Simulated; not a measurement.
Runs of the program on MgO. It takes space group Fm-3m (No. 225, cubic). Conventional cell: a = 4.194 Å, b = 4.194 Å, c = 4.194 Å, α = 90.00°, β = 90.00°, γ = 90.00°. Mg (site symmetry m-3m) has 6 O at 2.10 Å as nearest neighbours. Around O (site symmetry m-3m) lie 6 Mg at 2.10 Å. The cell is a database's computed one.

```tsv
task	level	potentials or basis	cell	k mesh	cutoff (eV)	basis error allowed	mesh quality	gap on the mesh (eV)	pressure (GPa)	relaxed volume (Å³/atom)
relaxation of cell and atoms	PBEsol	all-electron LAPW, scalar-relativistic	relaxed	11 × 11 × 11	-	0.001 eV/atom	not flagged	4.62	0.0	(c)
band structure	r2SCAN	all-electron LAPW, scalar-relativistic	as given	11 × 11 × 11	316	0.001 eV/atom	not flagged	5.76	1.2	-
single point	HSE06	all-electron PAW datasets made for the crystal	as given	6 × 6 × 6	430	-	coarse	(b)	0.9	-
relaxation of cell and atoms	RPBE	all-electron LAPW, scalar-relativistic	relaxed	11 × 11 × 11	-	0.001 eV/atom	not flagged	4.28	0.0	(a)
```

Alike in all rows: no spin polarisation; smearing fermi-dirac 0.05 eV.

Fill in the values left out.

(a) 9.93; (b) 6.61; (c) 9.36.

Caveats: some runs use coarse meshes; an odd mesh through Γ misses points on the zone boundary, where band edges often lie (some runs).

The runs don't all hold the same shells in valence.

Runs at the PBE level aren't shown here.

Wall times with 2 atoms in the input: r2SCAN band structure, 11 s; PBEsol cell relaxation, 13 s; RPBE cell relaxation, 16 s; HSE06 single point, 69 s. They ran on one thread of Arm Neoverse V1. Each time covers all that its run computed. The hosts were shared with other jobs. The program was a development build.
